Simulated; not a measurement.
FeI2: relaxation of cell and atoms with BLYP

Crystal: FeI2.

```
CELL_PARAMETERS angstrom
4.04000 0.00000 0.00000
-2.02000 3.49874 0.00000
0.00000 0.00000 6.75000
ATOMIC_POSITIONS crystal
I 0.66667 0.33333 0.75000
I 0.33333 0.66667 0.25000
Fe 0.00000 0.00000 0.00000
```

```yaml
Program: an electronic-structure code
Task: relaxation of cell and atoms
Functional: BLYP
Potentials_or_basis: built-in PAW
Cutoff: "420 eV (not typed: the program's choice for these potentials)"
k_mesh: 8 × 8 × 4
Occupations: fermi-dirac, width 0.05 eV
Spin: collinear spin, ferromagnetic start
Starting_moments: "[0.0, 0.0, 3.0] μB"
```

The relaxed volume is 48.72 Å³/atom and the relaxed cell is a = 4.171 Å, b = 4.171 Å, c = 9.703 Å, α = 90.00°, β = 90.00°, γ = 120.00°. The space group after relaxing (to 0.05 Å) is P-3m1 (No. 164), the energy gained by relaxing is 61.4 meV/atom and the ionic steps are 22. The pressure after relaxing is 0.0 GPa. The band gap on the k mesh is none (metal or under the smearing width) and the net moment is 4.00 μB per cell. The absolute moment is 4.01 μB per cell. The site moments are I +0.16; Fe +3.46 μB.

Step by step:
```
step  energy change (eV)  largest force (eV/Å)  volume (Å³)
   1              0.0000                0.3720        95.41
   2             -0.0909                0.3586       105.22
   3             -0.1253                0.0966       107.12
   4             -0.1406                0.0406       113.50
   5             -0.1421                0.0068       113.36
   6             -0.1540                0.0080       113.36
   7             -0.1626                0.0004       118.03
   8             -0.1676                0.0001       122.96
   9             -0.1677                0.0014       124.88
  10             -0.1676                0.0005       125.12
  11             -0.1730                0.0002       125.12
  12             -0.1755                0.0020       128.47
  13             -0.1774                0.0247       133.46
  14             -0.1775                0.0066       135.31
  15             -0.1773                0.0005       136.05
  16             -0.1807                0.0009       136.05
  17             -0.1815                0.0002       138.45
  18             -0.1821                0.0090       142.13
  19             -0.1815                0.0168       147.08
  20             -0.1820                0.0073       145.72
  21             -0.1819                0.0001       146.16
  22             -0.1842                0.0001       146.16
```

Final structure:
```
CELL_PARAMETERS angstrom
4.17061 0.00000 0.00000
-2.08530 3.61185 0.00000
0.00000 0.00000 9.70266
ATOMIC_POSITIONS crystal
I 0.66667 0.33333 0.83289
I 0.33333 0.66667 0.16711
Fe 0.00000 0.00000 0.00000
```

Levels at points of the mesh, in eV from the Fermi level:
Spin up:
| k point | band 24 | band 25 | band 26 | band 27 | band 28 | band 29 | band 30 | band 31 |
| --- | --- | --- | --- | --- | --- | --- | --- | --- |
| (0.00, 0.00, 0.00) | -1.22 | -1.22 | -0.48 | -0.48 | 2.73 | 4.10 | 5.21 | 5.89 |
| (0.00, 0.00, -0.50) | -1.22 | -1.22 | -0.48 | -0.48 | 3.02 | 4.07 | 4.82 | 5.88 |
| (0.00, -0.50, 0.00) | -2.45 | -2.34 | -0.87 | -0.62 | 2.50 | 4.64 | 5.70 | 5.97 |
| (0.00, -0.50, -0.50) | -2.44 | -2.34 | -0.87 | -0.63 | 2.49 | 4.65 | 5.55 | 5.71 |
Spin down:
| k point | band 20 | band 21 | band 22 | band 23 | band 24 | band 25 | band 26 | band 27 |
| --- | --- | --- | --- | --- | --- | --- | --- | --- |
| (0.00, 0.00, 0.00) | -1.62 | -1.06 | -1.06 | -0.25 | -0.25 | 0.41 | 1.40 | 1.40 |
| (0.00, 0.00, -0.50) | -1.68 | -1.06 | -1.06 | -0.25 | -0.25 | 0.41 | 1.40 | 1.40 |
| (0.00, -0.50, 0.00) | -2.21 | -2.20 | -2.19 | -0.25 | 0.14 | 0.48 | 1.21 | 1.30 |
| (0.00, -0.50, -0.50) | -2.21 | -2.20 | -2.19 | -0.25 | 0.14 | 0.48 | 1.20 | 1.31 |

Wall time 3.7 min on 2 threads of Arm Neoverse V2, with other jobs on the host, peak memory 0.61 GiB.

Caveat: the volume moved by over 15 %; the plane-wave basis is chosen anew once the cell has moved, so the energies of steps on either side of that aren't comparable; this functional lacks dispersion, which binds the layers, so the pressure and a relaxed spacing across them are unreliable, and here the layers came unbound; the volume moved by +53 % from the deposited cell, more than functionals usually miss; semilocal functionals often make such compounds metallic where correlation or magnetic order opens a gap, which also shifts bond lengths; the PAW data sets come from PBE, with cores solved anew for the run's functional, which leaves a small shift of forces and pressure. Zero-point motion and thermal expansion aren't in these numbers.
